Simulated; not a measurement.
Input, command and steps of a relaxation.

```yaml
crystal:
  lattice:
    - [0.0, 0.0, 7.0848765954]
    - [0.0, 7.4673033003, 0.0]
    - [-6.4668743558, -3.7336516502, 0.0]
  atoms:
    - { symbol: In, position: [0.5004949445, 0.3333333333, 0.3333333333] }
    - { symbol: In, position: [0.5004949445, 1.0, 0.6666666667] }
    - { symbol: In, position: [0.5004949445, 0.6666666667, 1.0] }
    - { symbol: In, position: [0.0004949445, 0.6666666667, 0.6666666667] }
    - { symbol: Al, position: [0.0004949445, 0.3333333333, 0.0] }
    - { symbol: In, position: [0.0004949445, 1.0, 0.3333333333] }
    - { symbol: As, position: [0.8750050555, 0.3333333333, 0.3333333333] }
    - { symbol: As, position: [0.8750050555, 1.0, 0.6666666667] }
    - { symbol: As, position: [0.8750050555, 0.6666666667, 1.0] }
    - { symbol: As, position: [0.3750050555, 0.6666666667, 0.6666666667] }
    - { symbol: As, position: [0.3750050555, 0.3333333333, 0.0] }
    - { symbol: As, position: [0.3750050555, 1.0, 0.3333333333] }
basis:
  ecutwfc: 420
kpoints:
  mp_grid: { grid: [6, 6, 6] }
hamiltonian:
  xc: pbe
scf:
  occupations: { method: gaussian, width: 0.1 }
output:
  forces: true
  stress: true
  eigenvalues: true
  write_density: true
  write_potential: true
  elf: true
  volumetric_format: npy
relax:
  adjacent_minimum: "off"
  f_tol: 0.015
  max_steps: 60
  cell: { stress_tol: 0.15 }
```

```bash
dft run input.yaml --threads 2 --pin off --max-ram 5120MiB --backend cpu --events-out ev --progress --plain --runs-dir out
```

Level of theory: DFT PBE, scalar-relativistic, plane waves, PAW.

Of 6 frames 5 are shown, positions in Å and forces in eV/Å; the SCF threshold varies from step to step. Steps run on the plane waves of an earlier cell, with a Pulay correction in the pressure. The basis is chosen afresh for the last frame, the zero of the energies, and at times for earlier ones too; energy and pressure step there, also at an unchanged geometry.

```xyz
12
Lattice="0.0000 0.0000 7.0849 0.0000 7.4673 0.0000 -6.4669 -3.7337 0.0000" Properties=species:S:1:pos:R:3:forces:R:3 pbc="T T T" step=1 free_energy_over_end_meV_per_atom=26.31 pressure_GPa=0.21
In   -2.1556    1.2446    3.5459    0.0066    0.0038   -0.0157
In   -4.3113    4.9782    3.5459   -0.0066    0.0038   -0.0157
In   -6.4669    1.2446    3.5459    0.0000   -0.0077   -0.0157
In   -4.3113    2.4891    0.0035    0.0000    0.0000    0.0416
Al    0.0000    2.4891    0.0035    0.0000    0.0000   -0.0227
In   -2.1556    6.2228    0.0035    0.0000    0.0000    0.0416
As   -2.1556    1.2446    6.1993    0.8276    0.4778    0.3224
As   -4.3113    4.9782    6.1993   -0.8276    0.4778    0.3224
As   -6.4669    1.2446    6.1993    0.0000   -0.9556    0.3224
As   -4.3113    2.4891    2.6569    0.0000    0.0000    0.0065
As    0.0000    2.4891    2.6569    0.0000    0.0000   -0.9936
As   -2.1556    6.2228    2.6569    0.0000    0.0000    0.0065
12
Lattice="0.0000 0.0000 7.0977 0.0000 7.4800 0.0000 -6.4778 -3.7400 0.0000" Properties=species:S:1:pos:R:3:forces:R:3 pbc="T T T" step=2 free_energy_over_end_meV_per_atom=3.17 pressure_GPa=-0.38
In   -2.1247    1.2666    3.5603    0.0797    0.0460    0.0001
In   -4.3531    5.0066    3.5603   -0.0797    0.0460    0.0001
In   -6.4778    1.2068    3.5603    0.0000   -0.0920    0.0001
In   -4.3186    2.4933   -0.0043    0.0000    0.0000   -0.0376
Al    0.0000    2.4933   -0.0036    0.0000    0.0000    0.0526
In   -2.1593    6.2333   -0.0043    0.0000    0.0000   -0.0376
As   -2.0121    1.3316    6.2699   -0.2804   -0.1619   -0.2333
As   -4.4657    5.0716    6.2699    0.2804   -0.1619   -0.2333
As   -6.4778    1.0767    6.2699    0.0000    0.3238   -0.2333
As   -4.3186    2.4933    2.6705    0.0000    0.0000    0.1587
As    0.0000    2.4933    2.4645    0.0000    0.0000    0.4045
As   -2.1593    6.2333    2.6705    0.0000    0.0000    0.1587
12
Lattice="0.0000 0.0000 7.0886 0.0000 7.4624 0.0000 -6.4627 -3.7312 0.0000" Properties=species:S:1:pos:R:3:forces:R:3 pbc="T T T" step=3 free_energy_over_end_meV_per_atom=0.27 pressure_GPa=-0.09
In   -2.1094    1.2696    3.5501   -0.0220   -0.0127    0.0145
In   -4.3532    5.0008    3.5501    0.0220   -0.0127    0.0145
In   -6.4627    1.1920    3.5501    0.0000    0.0254    0.0145
In   -4.3084    2.4875    0.0142    0.0000    0.0000   -0.0258
Al    0.0000    2.4875   -0.0162    0.0000    0.0000   -0.0373
In   -2.1542    6.2187    0.0142    0.0000    0.0000   -0.0258
As   -2.0452    1.3067    6.2303    0.0576    0.0332    0.0763
As   -4.4175    5.0379    6.2303   -0.0576    0.0332    0.0763
As   -6.4627    1.1178    6.2303    0.0000   -0.0665    0.0763
As   -4.3084    2.4875    2.6961    0.0000    0.0000   -0.0682
As    0.0000    2.4875    2.4907    0.0000    0.0000   -0.0472
As   -2.1542    6.2187    2.6961    0.0000    0.0000   -0.0682
12
Lattice="0.0000 0.0000 7.0777 0.0000 7.4620 0.0000 -6.4623 -3.7310 0.0000" Properties=species:S:1:pos:R:3:forces:R:3 pbc="T T T" step=4 free_energy_over_end_meV_per_atom=-0.01 pressure_GPa=-0.01
In   -2.1146    1.2665    3.5476   -0.0031   -0.0018   -0.0028
In   -4.3477    4.9975    3.5476    0.0031   -0.0018   -0.0028
In   -6.4623    1.1980    3.5476    0.0000    0.0036   -0.0028
In   -4.3082    2.4873    0.0017    0.0000    0.0000    0.0023
Al    0.0000    2.4873   -0.0092    0.0000    0.0000    0.0156
In   -2.1541    6.2184    0.0017    0.0000    0.0000    0.0023
As   -2.0379    1.3108    6.2301    0.0053    0.0030   -0.0028
As   -4.4244    5.0418    6.2301   -0.0053    0.0030   -0.0028
As   -6.4623    1.1095    6.2301    0.0000   -0.0061   -0.0028
As   -4.3082    2.4873    2.6794    0.0000    0.0000    0.0067
As    0.0000    2.4873    2.4929    0.0000    0.0000   -0.0170
As   -2.1541    6.2184    2.6794    0.0000    0.0000    0.0067
12
Lattice="0.0000 0.0000 7.0804 0.0000 7.4598 0.0000 -6.4604 -3.7299 0.0000" Properties=species:S:1:pos:R:3:forces:R:3 pbc="T T T" step=6 free_energy_over_end_meV_per_atom=0.00 pressure_GPa=0.00
In   -2.1138    1.2662    3.5490   -0.0006   -0.0003    0.0000
In   -4.3465    4.9961    3.5490    0.0006   -0.0003    0.0000
In   -6.4604    1.1975    3.5490    0.0000    0.0006    0.0000
In   -4.3069    2.4866    0.0025    0.0000    0.0000   -0.0017
Al    0.0000    2.4866   -0.0075    0.0000    0.0000    0.0002
In   -2.1535    6.2165    0.0025    0.0000    0.0000   -0.0017
As   -2.0363    1.3109    6.2318   -0.0017   -0.0010    0.0000
As   -4.4241    5.0408    6.2318    0.0017   -0.0010    0.0000
As   -6.4604    1.1080    6.2318    0.0000    0.0019    0.0000
As   -4.3069    2.4866    2.6808    0.0000    0.0000    0.0013
As    0.0000    2.4866    2.4921    0.0000    0.0000    0.0005
As   -2.1535    6.2165    2.6808    0.0000    0.0000    0.0013
```

Time: 7.9 min on 2 threads of Arm Neoverse V1, with other jobs on the host, peak memory 1.2 GiB.